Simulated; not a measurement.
How far is this SnS from the hull?

The calculation used DFT PBE, scalar-relativistic, plane waves, PAW. Settings: cutoff 420 eV, Γ-centred meshes spaced at most about 0.3 Å⁻¹ (2π included), Gaussian smearing. No spin polarisation.

Formation energies are uncorrected and refer to the elements' standard structures at the same level. The references include grey tin.

All energies are static (0 K, no zero-point motion). No dispersion correction is applied, so the spacing and binding between layers, chains or molecules are poorly described (Pnma), and this can change margins and order among such cells. The reference form of S is held partly by dispersion forces, which this level lacks.

The competitors are the elements and 3 reference phases of this chemical system (from databases or known types: Sn2S3, SnS, SnS2), relaxed at the same level; other known phases may be missing.

The candidate was reached from: random cell.

```
CELL_PARAMETERS angstrom
0.00000 2.92269 2.92269
2.92269 0.00000 2.92269
2.92269 2.92269 0.00000
ATOMIC_POSITIONS crystal
Sn 0.50000 0.50000 0.50000
S 0.00000 0.00000 0.00000
```

Problem. Is it stable, and against what?

Solution. Not the lowest form: another structure of the same formula lies lower. Its formation energy is -0.415 eV/atom. The lowest competing phase at this composition is this:

```
phase    space group  source  share of atoms  ΔE_f (eV/atom)
  SnS  Pnma (No. 62)     COD          1.0000          -0.457
```

The candidate lies 42 meV/atom above this phase. The same end was reached from a cell as deposited in COD. Checks: imaginary modes at Γ (to 49i cm⁻¹). So it is a saddle point, neither stable nor metastable. It has the rock salt type.
